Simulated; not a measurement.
**69Ga NMR of the central transition in LiGaH₈N₄**

Cell: a computed structure from the Materials Project (it need not be an observed phase).

```cif
data_LiGaH8N4
_symmetry_space_group_name_H-M 'P2_1'
_symmetry_Int_Tables_number 4
_cell_length_a 6.1912
_cell_length_b 7.9848
_cell_length_c 6.6005
_cell_angle_alpha 90.000
_cell_angle_beta 104.111
_cell_angle_gamma 90.000
loop_
_atom_site_label
_atom_site_type_symbol
_atom_site_symmetry_multiplicity
_atom_site_Wyckoff_symbol
_atom_site_fract_x
_atom_site_fract_y
_atom_site_fract_z
Li Li 2 a 0.3530 0.0431 0.5969
Ga Ga 2 a 0.8468 0.8263 0.6352
H5 H 2 a 0.2232 0.8607 0.8673
H7 H 2 a 0.2339 0.7350 0.6782
H9 H 2 a 0.6205 0.8667 0.2686
H11 H 2 a 0.8730 0.8076 0.2613
H13 H 2 a 0.7058 0.9960 0.8879
H15 H 2 a 0.7822 0.1218 0.7260
H17 H 2 a 0.6185 0.6445 0.8105
H19 H 2 a 0.8598 0.5580 0.8407
N21 N 2 a 0.1687 0.8474 0.7086
N23 N 2 a 0.7490 0.7899 0.3374
N25 N 2 a 0.6987 0.0117 0.7325
N27 N 2 a 0.7381 0.6177 0.7317
```

One atom of each set is listed.

Method: Kohn–Sham DFT, r2SCAN, plane waves and PAW, scalar-relativistic, 500 eV cutoff, Γ-centred 5×4×5 k-points, Fermi–Dirac smearing 0.02 eV.

69Ga has I = 3/2 and Q = 171.0 mb (Pyykkö 2018); at 28.2 T its Larmor frequency is ν₀ = 289.0 MHz. Only the quadrupole interaction is simulated: positions count from each site's isotropic chemical shift, and J coupling is left out, as are shift anisotropy and dipolar coupling, which fast spinning averages.

Task: Simulate the second-order pattern (fast magic-angle spinning, Gaussian broadening 0.6 kHz) of site Ga (4 N at 1.93–1.96 Å).

Result: The calculation gives C_Q = -6.72 MHz and η = 0.79, so ν_Q = 3.36 MHz and the centre of gravity lies at -16.3 ppm (-4.72 kHz).

| offset (kHz) | height |
| --- | --- |
| -11.37 | 0 |
| -10.98 | 2 |
| -10.60 | 7 |
| -10.21 | 10 |
| -9.83 | 15 |
| -9.44 | 20 |
| -9.05 | 22 |
| -8.67 | 23 |
| -8.28 | 25 |
| -7.90 | 26 |
| -7.51 | 28 |
| -7.12 | 30 |
| -6.74 | 33 |
| -6.35 | 41 |
| -5.97 | 71 |
| -5.58 | 100 |
| -5.19 | 94 |
| -4.81 | 91 |
| -4.42 | 92 |
| -4.04 | 76 |
| -3.65 | 62 |
| -3.26 | 54 |
| -2.88 | 49 |
| -2.49 | 45 |
| -2.11 | 42 |
| -1.72 | 39 |
| -1.33 | 37 |
| -0.95 | 35 |
| -0.56 | 32 |
| -0.18 | 21 |
| 0.21 | 5 |
| 0.60 | 0 |

The largest force is 0.5 eV/Å, so the atoms aren't at the calculated equilibrium and relaxing them would move these values.

The run took 3.1 min of wall time (3.1 min of CPU time) and 1.6 GiB at its peak, on 1 thread of Intel Xeon Platinum 8375C CPU @ 2.90GHz (Ice Lake) (x86_64; 48 cores open to the job, memory cap 2.5 GiB, no GPU), a shared host with a load of 0.5 a core.
